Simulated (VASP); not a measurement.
# Cutoff ENCUT (eV) for one kind of calculation, how far the need varies

VASP 6.6.1, projections on local functions. Wanted: filling of the local functions (per spin) within 0.005.

Each entry is the loosest tested value from which on all tighter ones lie within half of the tolerance of the tightest run of that material's series.

| Material | Functional | Cutoff ENCUT (eV) |
|---|---|---|
| Mg (P6_3/mmc) | PBE | 350 |
| AlN (F-43m) | PBE | 600 |
| BN (F-43m) | PBEsol | 600 |
| Ni₃Al (Pm-3m) | PBE | 600 |
| Ge (Fd-3m) | LDA | 600 |
| Si (Fd-3m) | LDA | 600 |

Time and hardware: 6 timed runs behind this (inputs of 2 to 4 atoms) took 68 s to 14 min of wall time each (median 2.3 min), on 2 to 4 MPI ranks of various Intel Xeon processors. The hosts were shared with other jobs.
